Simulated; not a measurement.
MgCl2 (P-3m1), axial (c/a) deformation path

Method: DFT PBEsol, scalar-relativistic, plane waves, PAW. Cutoff 420 eV, Γ-centred 9×9×4 k-points, Gaussian smearing of 0.05 eV. No spin polarisation. Energies are free energies at this smearing, counted from the undisturbed cell; pressure is positive in compression.

Zero of the scan (as given, not relaxed at this level; it stands at -0.2 GPa; this form isn't the usual structure):

```xyz
3
Lattice="3.6410 0.0000 0.0000 -1.8205 3.1532 0.0000 0.0000 0.0000 5.9270" Properties=species:S:1:pos:R:3 pbc="T T T"
Mg    0.0000    0.0000    0.0000
Cl    0.0000    2.1021    1.3632
Cl    1.8205    1.0511    4.5638
```

The cell holds layers and no dispersion correction was added, so their binding is poorly described.

At fixed volume and fractional coordinates, lengths along (0.000, 0.000, 1.000) are scaled against those across it; ρ is that ratio over its starting value.

```tsv
ρ	ΔE (meV/atom)
0.800	87.2
0.850	51.1
0.920	16.8
0.960	5.4
1.000	0.0
1.050	1.4
1.100	11.7
1.200	59.1
1.300	141.8
```

Question: Predict the pressure (GPa) at each point.

Answer:
| ρ | pressure (GPa) |
| --- | --- |
| 0.800 | -1.2 |
| 0.850 | -0.9 |
| 0.920 | -0.5 |
| 0.960 | -0.4 |
| 1.000 | -0.2 |
| 1.050 | 0.0 |
| 1.100 | 0.1 |
| 1.200 | 0.5 |
| 1.300 | 0.8 |

Time and hardware: 9 of the runs behind this (PBEsol single point; inputs of 3 atoms) took 2.1 to 2.2 s of wall time each (median 2.2 s), on one thread (processor not recorded). The program was a development build.
